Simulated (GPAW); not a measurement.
# AlAs (F-43m) in GPAW: settings compared

One crystal, AlAs, is run at these levels: PBE, LDA, AM05; tasks: equation of state, dielectric tensor.

Program: GPAW 26.7.0. These are calculated values, not measurements. Logs are shortened: lines on timing, memory, paths and dates and some standing lists are left out, and cuts for length are marked. The log counts tension as positive stress, the text compression.

**Experimental background.**

From a printed reference work, textbook, for a bulk crystal of AlAs: high-frequency dielectric constant 8.16.

How close the calculation comes is told below.

## (1) The crystal as given

The structure is cubic, space group F-43m (No. 216). The conventional cell has a = 5.661 Å, b = 5.661 Å, c = 5.661 Å, α = 90.00°, β = 90.00°, γ = 90.00°. As (site symmetry -43m) is surrounded by 4 Al at 2.45 Å. Al (site symmetry -43m) is surrounded by 4 As at 2.45 Å.

## (2) Equation of state, PBE

The input, run.py:

```python
import spglib
from ase import Atoms
from ase.eos import EquationOfState
from ase.io import Trajectory, read
from ase.units import GPa
from gpaw import GPAW, PW

atoms = read('AlAs.cif')
cell, positions, numbers = spglib.find_primitive(
    (atoms.cell[:], atoms.get_scaled_positions(), atoms.numbers), symprec=1e-4)
atoms = Atoms(numbers, cell=cell, scaled_positions=positions, pbc=True)

traj = Trajectory('eos.traj', 'w')
volumes, energies = [], []
for x in [0.94, 0.96, 0.98, 1.0, 1.02, 1.04, 1.06]:
    a = atoms.copy()
    a.set_cell(atoms.cell * x**(1 / 3), scale_atoms=True)
    calc = GPAW(mode=PW(600),
                xc='PBE',
                kpts={'size': (8, 8, 8), 'gamma': True},
                occupations={'name': 'fermi-dirac', 'width': 0.05},
                nbands=11,
                convergence={'density': 1e-05, 'energy': 1e-05},
                maxiter=150,
                txt=f'eos-{x:.2f}.txt')
    a.calc = calc
    energies.append(a.get_potential_energy(force_consistent=True))
    volumes.append(a.get_volume())
    p = -a.get_stress()[:3].mean() / GPa
    calc.write(f'eos-{x:.2f}.gpw')
    traj.write(a)
    print(f'{x:.2f} {volumes[-1]:10.4f} A^3 {energies[-1]:14.6f} eV {p:9.3f} GPa', flush=True)

v0, e0, B = EquationOfState(volumes, energies, eos='birchmurnaghan').fit()
print(f'V0 = {v0:.4f} A^3, E0 = {e0:.6f} eV, B0 = {B / GPa:.2f} GPa')
```

The input, AlAs.cif:

```cif
data_AlAs
_cell_length_a 5.66080000
_cell_length_b 5.66080000
_cell_length_c 5.66080000
_cell_angle_alpha 90.00000000
_cell_angle_beta 90.00000000
_cell_angle_gamma 90.00000000
_space_group_name_H-M_alt 'F-43m'
_space_group_name_Hall 'F -4 2 3'
_space_group_IT_number 216
loop_
_space_group_symop_operation_xyz
'x,y,z'
'y,-x,-z'
'-x,-y,z'
'-y,x,-z'
'x,-y,-z'
'y,x,z'
'-x,y,-z'
'-y,-x,z'
'z,x,y'
'-z,y,-x'
'z,-x,-y'
'-z,-y,x'
'-z,x,-y'
'z,y,x'
'-z,-x,y'
'z,-y,-x'
'y,z,x'
'-x,-z,y'
'-y,z,-x'
'x,-z,-y'
'-y,-z,x'
'x,z,y'
'y,-z,-x'
'-x,z,-y'
'x,y+1/2,z+1/2'
'y,-x+1/2,-z+1/2'
'-x,-y+1/2,z+1/2'
'-y,x+1/2,-z+1/2'
'x,-y+1/2,-z+1/2'
'y,x+1/2,z+1/2'
'-x,y+1/2,-z+1/2'
'-y,-x+1/2,z+1/2'
'z,x+1/2,y+1/2'
'-z,y+1/2,-x+1/2'
'z,-x+1/2,-y+1/2'
'-z,-y+1/2,x+1/2'
'-z,x+1/2,-y+1/2'
'z,y+1/2,x+1/2'
'-z,-x+1/2,y+1/2'
'z,-y+1/2,-x+1/2'
'y,z+1/2,x+1/2'
'-x,-z+1/2,y+1/2'
'-y,z+1/2,-x+1/2'
'x,-z+1/2,-y+1/2'
'-y,-z+1/2,x+1/2'
'x,z+1/2,y+1/2'
'y,-z+1/2,-x+1/2'
'-x,z+1/2,-y+1/2'
'x+1/2,y,z+1/2'
'y+1/2,-x,-z+1/2'
'-x+1/2,-y,z+1/2'
'-y+1/2,x,-z+1/2'
'x+1/2,-y,-z+1/2'
'y+1/2,x,z+1/2'
'-x+1/2,y,-z+1/2'
'-y+1/2,-x,z+1/2'
'z+1/2,x,y+1/2'
'-z+1/2,y,-x+1/2'
'z+1/2,-x,-y+1/2'
'-z+1/2,-y,x+1/2'
'-z+1/2,x,-y+1/2'
'z+1/2,y,x+1/2'
'-z+1/2,-x,y+1/2'
'z+1/2,-y,-x+1/2'
'y+1/2,z,x+1/2'
'-x+1/2,-z,y+1/2'
'-y+1/2,z,-x+1/2'
'x+1/2,-z,-y+1/2'
'-y+1/2,-z,x+1/2'
'x+1/2,z,y+1/2'
'y+1/2,-z,-x+1/2'
'-x+1/2,z,-y+1/2'
'x+1/2,y+1/2,z'
'y+1/2,-x+1/2,-z'
'-x+1/2,-y+1/2,z'
'-y+1/2,x+1/2,-z'
'x+1/2,-y+1/2,-z'
'y+1/2,x+1/2,z'
'-x+1/2,y+1/2,-z'
'-y+1/2,-x+1/2,z'
'z+1/2,x+1/2,y'
'-z+1/2,y+1/2,-x'
'z+1/2,-x+1/2,-y'
'-z+1/2,-y+1/2,x'
'-z+1/2,x+1/2,-y'
'z+1/2,y+1/2,x'
'-z+1/2,-x+1/2,y'
'z+1/2,-y+1/2,-x'
'y+1/2,z+1/2,x'
'-x+1/2,-z+1/2,y'
'-y+1/2,z+1/2,-x'
'x+1/2,-z+1/2,-y'
'-y+1/2,-z+1/2,x'
'x+1/2,z+1/2,y'
'y+1/2,-z+1/2,-x'
'-x+1/2,z+1/2,-y'
loop_
_atom_site_label
_atom_site_type_symbol
_atom_site_symmetry_multiplicity
_atom_site_Wyckoff_symbol
_atom_site_fract_x
_atom_site_fract_y
_atom_site_fract_z
_atom_site_occupancy
As1 As 4 c 0.2500000000 0.2500000000 0.2500000000 1
Al1 Al 4 a 0.0000000000 0.0000000000 0.0000000000 1
```

Potentials or basis: GPAW PAW data sets (gpaw-data 1.2.1), pw.

Started as:

```bash
$ OMP_NUM_THREADS=1 python run.py
```

Log:

```text
__  _  _
 | _ |_)|_||  |
 |__||  | ||/\| - 26.7.0

Input parameters:
  mode=PW(ecut=600.0),
  convergence={'density': 1e-05, 'energy': 1e-05},
  kpts=MonkhorstPack(size=(8, 8, 8), gamma=True),
  maxiter=150,
  nbands=11,
  occupations=Occupations(name='fermi-dirac', width=0.05),
  xc=XC(name='PBE')

Diagonalizing LCAO Hamiltonian
Converting LCAO to pw mode

           As

       Al

Atoms  # Å, Bohr magnetons
|   | symbol |        x |        y |        z |    initial magnetic moments |
|---|--------|----------|----------|----------|-----------------------------|
| 0 |     As | 1.386310 | 1.386310 | 1.386310 | ( 0.0000,  0.0000,  0.0000) |
| 1 |     Al | 0.000000 | 0.000000 | 0.000000 | ( 0.0000,  0.0000,  0.0000) |

Unit cell  # Å
| periodic |        x |        y |        z |  lengths |    angles |
|----------|----------|----------|----------|----------|-----------|
|      yes | 0.000000 | 2.772621 | 2.772621 | 3.921078 | 60.000000 |
|      yes | 2.772621 | 0.000000 | 2.772621 | 3.921078 | 60.000000 |
|      yes | 2.772621 | 2.772621 | 0.000000 | 3.921078 | 60.000000 |

Number of symmetries: 24
Symmetry operations  # r_c * U_cc + t_c -> r_c
|    | kind |            matrix            |
|----|------|------------------------------|
|  0 |  E   |  1, 0, 0,  0, 1, 0,  0, 0, 1 |
|  1 |  σ   |  1, 0, 0,  0, 0, 1,  0, 1, 0 |
|  2 |  σ   |  1, 0,-1,  0, 1,-1,  0, 0,-1 |
|  3 |  C3  |  1, 0,-1,  0, 0,-1,  0, 1,-1 |
|  4 |  C3  |  1,-1, 0,  0,-1, 1,  0,-1, 0 |
|  5 |  σ   |  1,-1, 0,  0,-1, 0,  0,-1, 1 |
|  6 |  σ   |  0, 1, 0,  1, 0, 0,  0, 0, 1 |
|  7 |  C3  |  0, 1, 0,  0, 0, 1,  1, 0, 0 |
|  8 |  C2  |  0, 1,-1,  1, 0,-1,  0, 0,-1 |
|  9 |  S4  |  0, 1,-1,  0, 0,-1,  1, 0,-1 |
| 10 |  C3  |  0, 0, 1,  1, 0, 0,  0, 1, 0 |
| 11 |  σ   |  0, 0, 1,  0, 1, 0,  1, 0, 0 |
| 12 |  S4  |  0, 0,-1,  1, 0,-1,  0, 1,-1 |
| 13 |  C3  |  0, 0,-1,  0, 1,-1,  1, 0,-1 |
| 14 |  S4  |  0,-1, 1,  1,-1, 0,  0,-1, 0 |
| 15 |  C2  |  0,-1, 1,  0,-1, 0,  1,-1, 0 |
| 16 |  C3  |  0,-1, 0,  1,-1, 0,  0,-1, 1 |
| 17 |  S4  |  0,-1, 0,  0,-1, 1,  1,-1, 0 |
| 18 |  S4  | -1, 1, 0, -1, 0, 1, -1, 0, 0 |
| 19 |  C3  | -1, 1, 0, -1, 0, 0, -1, 0, 1 |
| 20 |  C3  | -1, 0, 1, -1, 1, 0, -1, 0, 0 |
| 21 |  S4  | -1, 0, 1, -1, 0, 0, -1, 1, 0 |
| 22 |  σ   | -1, 0, 0, -1, 1, 0, -1, 0, 1 |
| 23 |  C2  | -1, 0, 0, -1, 0, 1, -1, 1, 0 |

BZ-sampling:
  Number of BZ points: 512
  Number of IBZ points: 29

  Monkhorst-Pack size: [8, 8, 8]
  Monkhorst-Pack shift: [0.0625, 0.0625, 0.0625]

K-points  # in reciprocal-cell coordinates
|     |                                coordinates |     weight |
|-----|--------------------------------------------|------------|
|   0 | (  0.00000000,   0.00000000,   0.00000000) | 0.00195312 |
|   1 | (  0.12500000,   0.12500000,   0.00000000) | 0.01171875 |
|   2 | (  0.12500000,   0.12500000,   0.12500000) | 0.01562500 |
|   3 | (  0.25000000,   0.12500000,   0.12500000) | 0.02343750 |
|   4 | (  0.25000000,   0.25000000,   0.00000000) | 0.01171875 |
|   5 | (  0.25000000,   0.25000000,   0.12500000) | 0.04687500 |
|   6 | (  0.25000000,   0.25000000,   0.25000000) | 0.01562500 |
|   7 | (  0.37500000,   0.25000000,  -0.37500000) | 0.04687500 |
|   8 | (  0.37500000,   0.25000000,   0.12500000) | 0.04687500 |
|   9 | (  0.37500000,   0.25000000,   0.25000000) | 0.04687500 |
| ... |                                            |            |
|  28 | (  0.50000000,   0.50000000,   0.50000000) | 0.00781250 |

Plane wave coefficients: 1436
Cutoff: 600.0 eV

Spin-components: 1 (collinear spins)
Bands:           11
Projectors:      10
Spin-degeneracy: 2
Datatype:        complex128

Parallelization:
  kpt:    1
  domain: 1
  band:   1

Density:
  Valence electrons: 8.0
  Components: 1
  Grid points: [24 24 24]
  Charge: 0.0  # |e|

Potential:
  Grid points: [24 24 24]

species:
  As:
    name:    Arsenic
    Z:       33.0
    valence: 5
    core:    28
    charge:  0.0  # [|e|]
    compensation charges:
      type: gauss
      rc: 0.33  # [Å]
      lmax: 2
    cutoffs:
      filter: 1.87  # [Å]
      core: 2.96  # [Å]
    projectors
    | kind |    occ | energy [eV] | rcut [Å] |
    |------|--------|-------------|----------|
    |   4s |  2.000 |     -14.487 |    1.058 |
    |   4p |  3.000 |      -5.196 |    1.058 |
    |    s |        |      12.725 |    1.058 |
    |    p |        |      22.016 |    1.058 |
    |    d |        |       0.000 |    1.058 |

    Using partial waves for As as LCAO basis

  Al:
    name:    Aluminium
    Z:       13.0
    valence: 3
    core:    10
    charge:  0.0  # [|e|]
    compensation charges:
      type: gauss
      rc: 0.34  # [Å]
      lmax: 2
    cutoffs:
      filter: 1.91  # [Å]
      core: 2.36  # [Å]
    projectors
    | kind |    occ | energy [eV] | rcut [Å] |
    |------|--------|-------------|----------|
    |   3s |  2.000 |      -7.753 |    1.085 |
    |   3p |  1.000 |      -2.712 |    1.085 |
    |    s |        |      19.459 |    1.085 |
    |    p |        |      24.499 |    1.085 |
    |    d |        |       0.000 |    1.085 |

    Using partial waves for Al as LCAO basis

Reference energy: -68106.396865  # eV

eigensolver:
  PPCG
  Converge bands: occupied
  niter=2

density mixing:
  MSR1-Mixer
  Pratt-step length: 0.05
  Maximum mixing coefficient: 0.75
  Old densities: 10
  SVD Regularization: 0.005
  Good broyden scale: 1.0
  Trust region scale: 1.0
  Backstep threshold: 4.0
  History deletion threshold: 6.0
  Fourier metric: weight=20.0, sigma=0.015

occupation numbers:
  Fermi-Dirac:
    width: 0.0500  # eV

poisson solver:
  ecut: 4800.0  # eV

xc functional:
  name: PBE with 2 nearest neighbor stencil

convergence criteria:
- Maximum integral of absolute [dens]ity change: 1e-05 electrons / valence electron
- Maximum [total energy] change in last 3 cyles: 1e-05 eV / valence electron
- Maximum integral of absolute [eigenst]ate change: 4e-08 eV^2 / valence electron
maximum number of iterations: 150

SCF iterations
|iter     | |      energy | eigst |  dens |
|---------|-|-------------|-------|-------|
|iter:   1| |   -9.391100 | -0.42 |       |
|iter:   2| |   -9.365834 | -2.66 | -0.82 |
|iter:   3| |   -9.255151 | -2.00 | -0.85 |
|iter:   4| |   -9.256601 | -3.37 | -1.46 |
|iter:   5| |   -9.256870 | -4.53 | -2.01 |
|iter:   6| |   -9.256876 | -6.14 | -2.80 |
|iter:   7| |   -9.256877c| -7.79c| -3.80 |
|iter:   8| |   -9.256877c| -8.62c| -4.20 |
|iter:   9| |   -9.256877c| -9.36c| -5.38c|

Converged in 9 steps
Energy contributions relative to reference atoms: (reference = -68106.396865)

Energy contributions:
  Kinetic:          26.398859
  Coulomb:         -22.924861
  Zero:             -0.019199
  External:          0.000000
  Xc:              -12.711676
  Entropy:          -0.000000
  Spinorbit:         0.000000
  ----------------------------
  Free energy:      -9.256877
  Extrapolated:     -9.256877

dipole moment: (-12.885279, -12.885279, -12.885279)  # |e|*Ang

Fermi level: 5.543
Eigenvalues  # (at kpt = [0.000, 0.000, 0.000])
| band index |      eig [eV] | occ [0-2] |
|------------|---------------|-----------|
|          0 |        -7.344 |     2.000 |
|          1 |         4.878 |     2.000 |
|          2 |         4.878 |     2.000 |
|          3 |         4.878 |     2.000 |
|          4 |         7.443 |     0.000 |
|          5 |         9.278 |     0.000 |
|          6 |         9.278 |     0.000 |
|          7 |         9.278 |     0.000 |
|          8 |        14.038 |     0.000 |
|          9 |        14.038 |     0.000 |
|         10 |        14.142 |     0.000 |

Gap: 1.316 eV
Transition (v -> c):
  (s=0, k=0, n=3, [0.00, 0.00, 0.00]) -> (s=0, k=24, n=4, [0.50, 0.50, 0.00])
Direct/indirect transitions are different
Direct gap: 2.565 eV
Transition at: (s=0, k=0, n=3, [0.00, 0.00, 0.00])

Stress tensor  # eV/Ang^3
|         x |         y |         z |
|-----------|-----------|-----------|
| -0.053079 | -0.000000 | -0.000000 |
| -0.000000 | -0.053079 |  0.000000 |
| -0.000000 |  0.000000 | -0.053079 |

# Writing to eos-0.94.gpw (mode='')
```

Wall time 55 s (1 thread of AMD EPYC 7B13 (Zen 3), shared host); peak memory 0.25 GiB.

What came out:

| Property | Result |
| --- | --- |
| Equilibrium volume | 23.59 Å³/atom |
| Bulk modulus | 67 GPa |
| Pressure derivative of the bulk modulus | 4.3 |

Energy against volume, from the lowest point:
| volume (Å³/atom) | energy (meV/atom) |
| --- | --- |
| 21.314 | 55.34 |
| 21.768 | 34.22 |
| 22.221 | 18.63 |
| 22.675 | 8.05 |
| 23.128 | 1.99 |
| 23.582 | 0.00 |
| 24.035 | 1.69 |

[end of part 1 of 2]
